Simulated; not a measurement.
Crystal: Sn2Pt.

```xyz
3
Lattice="0.0000 3.2125 3.2125 3.2125 0.0000 3.2125 3.2125 3.2125 0.0000" Properties=species:S:1:pos:R:3 pbc="T T T"
Pt    0.0000    0.0000    0.0000
Sn    4.8187    4.8187    4.8187
Sn    1.6062    1.6062    1.6062
```

```yaml
Program: an electronic-structure code
Task: relaxation of cell and atoms
Functional: r2SCAN
Potentials_or_basis: built-in PAW
Cutoff: "500 eV (not typed: the program's choice for these potentials)"
k_mesh: 7 × 7 × 7
Occupations: fermi-dirac, width 0.05 eV
Spin: no spin polarisation
```

At the start: volume 22.10 Å³/atom.

Question: Where does the relaxation end?

Answer: It ends after 4 steps and the volume is 22.72 Å³/atom (+2.8 %); space group Fm-3m (No. 225, to 0.05 Å).

The path:
```tsv
step	energy change (eV)	largest force (eV/Å)	volume (Å³)
1	0.0000	0.0000	66.31
2	-0.0178	0.0000	68.35
3	-0.0180	0.0000	68.17
4	-0.0183	0.0000	68.17
```

Final structure:
```xyz
3
Lattice="0.0000 3.2423 3.2423 3.2423 0.0000 3.2423 3.2423 3.2423 0.0000" Properties=species:S:1:pos:R:3 pbc="T T T"
Pt    0.0000    0.0000    0.0000
Sn    4.8635    4.8635    4.8635
Sn    1.6212    1.6212    1.6212
```

Caveat: the plane-wave basis is chosen anew once the cell has moved, so the energies of steps on either side of that aren't comparable; the PAW data sets come from PBE, with cores solved anew for the run's functional, which leaves a small shift of forces and pressure.

Run time: the r2SCAN cell relaxation behind this (3 atoms in its input) took 7.8 s of wall time on 2 threads of Intel Xeon 6975P-C (Granite Rapids), with a peak memory of 0.64 GiB. Launch command: `dft run input.yaml --threads 2 --pin off --max-ram 5632MiB --backend cpu --events-out ev --progress --plain --runs-dir out`. The host was shared, and the program was a development build.
